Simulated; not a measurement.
## ZrFe2 under changes of volume

One of the cells (14.831 Å³/atom); the others are scaled copies at fixed shape and fractional positions:

```
Zr Fe
1.0
     0.00000    3.54350    3.54350
     3.54350    0.00000    3.54350
     3.54350    3.54350    0.00000
Zr Fe
2 4
Direct
  0.75000 0.75000 0.75000
  0.50000 0.50000 0.50000
  0.12500 0.62500 0.12500
  0.12500 0.12500 0.62500
  0.62500 0.12500 0.12500
  0.12500 0.12500 0.12500
```

| Item | Value |
| --- | --- |
| Program | unnamed code |
| Functional | PBE |
| Potentials or basis | built-in PAW |
| Cutoff | 420 eV (not typed: the program's choice for these potentials) |
| k mesh | 7 × 7 × 7 |
| Occupations | fermi-dirac, width 0.05 eV |
| Spin | collinear spin, ferromagnetic start |
| Starting moments | [0.0, 0.0, 3.0, 3.0, 3.0, 3.0] μB |

```csv
volume (Å³/atom),energy over the lowest point (meV/atom),pressure (GPa),moment (μB per cell)
13.941,?,?,?
14.238,1.65,2.6,6.02
14.535,0.00,-0.7,6.14
14.831,4.07,-3.6,6.27
15.128,13.05,-6.0,6.41
15.424,26.16,-8.2,6.55
15.721,43.14,-10.2,6.66
```

Task: What does the run at 13.941 Å³/atom give?

Result: Energy over the lowest point 9.81 meV/atom; pressure 6.2 GPa; moment 5.90 μB per cell.

Worked out: A Birch-Murnaghan fit of order 3 (a polynomial in V^(-2/3)) to the other rows has its minimum at 14.47 Å³/atom with B0 = V·E''(V) = 154 GPa and B' = 5.8. It gives 9.77 meV/atom at 13.941 Å³/atom, against the run's 9.81, and -dE/dV = 6.3 GPa, against 6.2. A parabola through the other rows of the moment, of slope 0.445 μB per Å³/atom there, extrapolates to 5.88 μB, against the run's 5.90.

Energies are extrapolated to zero smearing.

Cost: 7 timed runs behind this (PBE single point; inputs of 6 atoms) took 7.9 to 10 s of wall time each (median 8.9 s), on 2 threads of Intel Xeon Platinum 8488C (Sapphire Rapids). Launch command: `dft run input.yaml --threads 2 --pin off --max-ram 5120MiB --backend cpu --events-out ev --progress --plain --runs-dir out`. The hosts were shared, so the times are rough. The program was a development build.
